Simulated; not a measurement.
Convergence notes, G0W0 on LiBr (P6_3mc)

LiBr (P6_3mc) from a database structure, relaxed with r2SCAN; one-shot G0W0 without spin-orbit coupling. Spin-unpolarised throughout; all numbers are computed.

```
Li Br
1.0
     4.15695    0.00000    0.00000
    -2.07847    3.60002    0.00000
     0.00000    0.00000    6.68918
Li Br
2 2
Cartesian
  2.0785 1.2000 5.8677
  0.0000 2.4000 2.5231
  2.0785 1.2000 3.3299
  0.0000 2.4000 6.6745
```

Gaps are read over the mesh points alone. G0W0 values are finite-basis, finite-mesh values.

| start | potentials | frequency model | mesh | empty bands | screening cutoff (eV) | Kohn-Sham gap (eV) | G0W0 gap (eV) |
| --- | --- | --- | --- | --- | --- | --- | --- |
| r2SCAN | PAW | contour deformation | 6×6×4 | 298 | 120 | 5.64 | 7.71 |
| r2SCAN | PAW | contour deformation | 6×6×4 | 741 | 220 | 5.64 | 7.86 |
| r2SCAN | PAW | contour deformation | 6×6×4 | 1362 | 300 | 5.64 | 7.90 |
| HSE06 | PAW | contour deformation | 6×6×4 | 741 | 220 | 6.16 | 8.07 |
| PBE | PAW | contour deformation | 6×6×4 | 741 | 220 | 4.98 | 7.52 |
| PBE0 | PAW | contour deformation | 6×6×4 | 741 | 220 | 6.85 | 8.28 |
| r2SCAN | PAW | Godby-Needs pole | 6×6×4 | 741 | 220 | 5.64 | 7.77 |
| r2SCAN | PAW | contour deformation | 12×12×4 | 162 | 80 | 5.64 | 7.54 |
| r2SCAN | norm-conserving | contour deformation | 6×6×4 | 741 | 220 | 5.64 | 7.78 |

The quasiparticle gap on this mesh is 7.90 eV (direct at Γ), against 5.64 eV from r2SCAN: +2.26 eV. Renormalisation factors Z lie between 0.82 and 0.86.

Raising bands and cutoff together moves the gap by +0.15 eV (120 to 220 eV), then +0.04 eV (220 to 300 eV); the last step is still large, so the basis limit isn't reached. Starting from HSE06 (6.16 eV against r2SCAN's 5.64 eV) gives 8.07 eV, +0.21 eV from G0W0@r2SCAN at the same screening cutoff. Starting from PBE (4.98 eV against r2SCAN's 5.64 eV) gives 7.52 eV, -0.34 eV from G0W0@r2SCAN at the same screening cutoff. Starting from PBE0 (6.85 eV against r2SCAN's 5.64 eV) gives 8.28 eV, +0.42 eV from G0W0@r2SCAN at the same screening cutoff. The Godby-Needs plasmon pole differs from contour deformation by -0.09 eV. Norm-conserving potentials (wave cutoff 1034 eV against 500 eV) shift the quasiparticle gap by -0.08 eV and the r2SCAN gap by 0.00 eV. r2SCAN runs take a wave cutoff of 500 eV.

Run times: 9 timed runs behind this (inputs of 4 atoms) took 77 s to 5.3 min of wall time each (median 2.7 min), on one NVIDIA H100 GPU, with 2 threads of AMD EPYC 7R13 (Zen 3). The hosts were shared with other jobs. The program was a development build.
